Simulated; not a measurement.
A 4-atom cell of BP from a materials database was relaxed with r2SCAN, strained in 2 ways (changes of length per length), its atoms relaxed again with r2SCAN, and run with HSE06. No spin polarisation and no zero-point or thermal motion.

Epitaxial +4.41 % in the xy plane, free normal strain -0.28 %. Input:
```yaml
crystal:
  lattice:
    - [3.3315313044, 0.0, 0.0]
    - [-1.6657656522, 2.8851907431, 0.0]
    - [0.0, 0.0, 5.2806617624]
  atoms:
    - { symbol: B, position: [0.6666666667, 0.3333333333, 0.4990470797] }
    - { symbol: B, position: [0.3333333333, 0.6666666667, -0.0009529203] }
    - { symbol: P, position: [0.6666666667, 0.3333333333, 0.8759529203] }
    - { symbol: P, position: [0.3333333333, 0.6666666667, 0.3759529203] }
kpoints:
  mp_grid: { grid: [6, 6, 4] }
  band_path:
    path:
      - [0.0, 0.0, 0.0]
      - [0.5, 0.0, 0.0]
      - [0.3333333333, 0.3333333333, 0.0]
      - [0.0, 0.0, 0.5]
      - [0.5, 0.0, 0.5]
      - [0.3333333333, 0.3333333333, 0.5]
      - [0.0, 0.5, 0.0]
    npoints: 1
hamiltonian:
  xc: hse06
scf:
  occupations: { method: fixed }
  n_extra_bands: 5
output:
  forces: true
  stress: true
  eigenvalues: true
```

Main results, then levels in eV from the Fermi energy at the points of the path (names of the unstrained zone, bands numbered from 0):
```
Crystal: 4 atoms, lattice volume = 50.758 Å³
Basis set: ecut = 420 eV, 989 PW (Γ)
Symmetry: 12 space group operations
Space group: P63mc (ITA 186)
k-points: 21 of 144 (time reversal used)
Free energy (F): -1825.920122 eV
Fermi energy:    8.030485 eV
--- Forces (eV/Å), atoms counted from 1 ---
  atom   1  B       0.00000      0.00000    -0.04259
  atom   2  B       0.00000      0.00000    -0.04259
  atom   3  P       0.00000      0.00000      0.04259
  atom   4  P       0.00000      0.00000      0.04259
--- Stress (GPa, compression-positive) ---
      -18.672219       0.000000       0.000000
        0.000000     -18.672219       0.000000
        0.000000       0.000000      -1.869652
  P = ⅓ Tr σ = -13.0714 GPa (-130.714 kbar)
```
```tsv
point	band_4	band_5	band_6	band_7	band_8	band_9	band_10
Γ	-2.466	-0.256	0.000	0.000	2.982	3.306	3.306
M	-6.607	-4.628	-4.186	-2.012	1.728	4.813	5.285
K	-7.521	-5.133	-5.133	-4.512	2.192	8.233	8.233
A	-1.510	-1.510	-1.510	-1.510	3.789	3.789	4.878
L	-3.599	-3.599	-3.172	-3.172	2.821	2.821	3.943
H	-6.381	-6.381	-2.664	-2.664	4.246	4.246	6.309
(0,1/2,0)	-6.607	-4.628	-4.186	-2.012	1.728	4.813	5.285
```

The HSE06 gap is indirect, 1.73 eV (Γ to M), below the direct gap of 2.98 eV at Γ. The mean pressure at these positions is -13.1 GPa, compression counted positive. The stress of a hybrid is loosely converged here.

**Question.** Isotropic +2.05 % on every length gives these blocks instead:
```yaml
crystal:
  lattice:
    - [3.2562280396, 0.0, 0.0]
    - [-1.6281140198, 2.8199762028, 0.0]
    - [0.0, 0.0, 5.4039208003]
  atoms:
    - { symbol: B, position: [0.6666666667, 0.3333333333, 0.500232742] }
    - { symbol: B, position: [0.3333333333, 0.6666666667, 0.000232742] }
    - { symbol: P, position: [0.6666666667, 0.3333333333, 0.874767258] }
    - { symbol: P, position: [0.3333333333, 0.6666666667, 0.374767258] }
```
What comes out?

**Answer.**
```
Crystal: 4 atoms, lattice volume = 49.621 Å³
Basis set: ecut = 420 eV, 991 PW (Γ)
Symmetry: 12 space group operations
Space group: P63mc (ITA 186)
k-points: 21 of 144 (time reversal used)
Free energy (F): -1826.081378 eV
Fermi energy:    8.339814 eV
--- Forces (eV/Å), atoms counted from 1 ---
  atom   1  B       0.00000      0.00000    -0.01932
  atom   2  B       0.00000      0.00000    -0.01932
  atom   3  P       0.00000      0.00000      0.01932
  atom   4  P       0.00000      0.00000      0.01932
--- Stress (GPa, compression-positive) ---
      -10.288663       0.000000       0.000000
        0.000000     -10.288663       0.000000
        0.000000       0.000000     -11.151304
  P = ⅓ Tr σ = -10.5762 GPa (-105.762 kbar)
```
```tsv
point	band_4	band_5	band_6	band_7	band_8	band_9	band_10
Γ	-2.191	-0.390	0.000	0.000	3.627	3.627	3.811
M	-6.643	-4.504	-4.224	-2.164	2.010	4.677	5.468
K	-7.671	-5.131	-5.131	-4.930	1.992	8.291	8.291
A	-1.321	-1.321	-1.321	-1.321	4.387	4.387	5.078
L	-3.563	-3.563	-3.457	-3.457	2.937	2.937	3.571
H	-6.612	-6.612	-2.949	-2.949	3.912	3.912	5.873
(0,1/2,0)	-6.643	-4.504	-4.224	-2.164	2.010	4.677	5.468
```
The HSE06 gap is indirect, 1.99 eV (Γ to K), below the direct gap of 3.63 eV at Γ. At this geometry HSE06 finds -10.6 GPa, compression counted positive: its own equilibrium volume is smaller. The stress of a hybrid is loosely converged here.

The meshes of the hybrids are coarse, so their gaps aren't converged to the digits shown.

Of two timed runs behind this (HSE06 single point; inputs of 4 atoms), the shorter took 38 s of wall time and the longer 41 s, on 4 threads of Arm Neoverse N1. Launch command: `dft run input.yaml --threads 4 --pin off --max-ram 3686MiB --backend cpu --events-out ev --progress --plain --runs-dir out`. The hosts were shared, and the program was a development build.
